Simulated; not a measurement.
Crystal: AgPt3.

```
Pt Ag
1.0
     3.90000    0.00000    0.00000
     0.00000    3.90000    0.00000
     0.00000    0.00000    3.90000
Pt Ag
3 1
Direct
  0.50000 0.50000 0.00000
  0.50000 0.00000 0.50000
  0.00000 0.50000 0.50000
  0.00000 0.00000 0.00000
```

Base run:

* Program: an electronic-structure code
* Functional: LDA
* Potentials or basis: all-electron LAPW, scalar-relativistic
* Cutoff: 254 eV
* Density cutoff: 1016 eV
* Basis error allowed: 0.002 eV/atom
* k mesh: 7 × 7 × 7
* Occupations: fermi-dirac, width 0.05 eV
* Spin: no spin polarisation

Its results: pressure 2.2 GPa.

Question: The run is repeated on the same cell with these changes: functional from LDA to PBEsol. What comes out?

Answer: Pressure 7.9 GPa.

PBEsol binds less tightly than LDA, so the same cell stands under more pressure.

Not every run made on this cell is shown here.

Wall times with 4 atoms in the input: LDA band structure, 52 s; PBEsol band structure, 53 s. They ran on 2 threads of Arm Neoverse V1. The times give a sense of scale, and aren't a controlled comparison. The hosts were shared with other jobs. The program was a development build.
